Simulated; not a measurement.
**Stress against strain in Ti₂O**

```yaml
crystal:
  lattice:
    - [2.91940, 0.00000, 0.00000]
    - [-1.45970, 2.52827, 0.00000]
    - [0.00000, 0.00000, 4.71300]
  atoms:
    - { symbol: Ti, position: [0.66667, 0.33333, 0.27874] }
    - { symbol: Ti, position: [0.33333, 0.66667, 0.72126] }
    - { symbol: O, position: [0.00000, 0.00000, 0.00000] }
```

Atom numbers follow the list: Ti1, Ti2, O3.

The geometry is COD entry 1532773, unchecked; take it as a test cell.

Method: DFT, PBEsol, all-electron LAPW, scalar-relativistic.

Settings: a Γ-centred 13×13×7 k mesh, Fermi–Dirac smearing of 0.05 eV, basis error target 1 meV/atom, no spin polarisation.

The strain is applied along the Cartesian axes of the cell as listed (the other components stay zero). Fractional coordinates are held (clamped ions).

σ is the change of stress from the unstrained cell, whose pressure is 4.44 GPa (positive in compression); in σ tension is positive, so slopes are stress–strain coefficients at that pressure. In a metal the k mesh adds noise.

Only quantities that a quadratic follows smoothly over the whole series are listed; rougher ones are left out.

```
    εzz  σzz (GPa)  σxx (GPa)
-0.0200      -9.22      -2.62
-0.0100      -4.50      -1.26
 0.0000       0.00       0.00
 0.0200       8.37       2.28
```

Task: Fit the series and read off the stiffness at zero strain.

Result: Least-squares fits y = p0 + p1 x + p2 x² to the rows give σzz (GPa): p1 = 440, p2 = -1100; σxx (GPa): p1 = 122, p2 = -430. So C33 = 440 GPa and C13 = 122 GPa, for these axes.

Task: One run, at εzz = 0.0100, is withheld. Predict its row.

Result: The fits give 4.29, 1.18; the run gave 4.29, 1.18.

Run times: 5 timed runs behind this (inputs of 3 atoms) took 30 to 59 s of wall time each (median 31 s), on one thread of Arm Neoverse V2 or Intel Xeon Platinum 8488C (Sapphire Rapids). Launch command: `dft run input.yaml --threads 1 --pin off --max-ram 4096MiB --backend cpu --events-out ev --progress --plain --runs-dir out`. The hosts were shared, so the times are rough. The program was a development build.
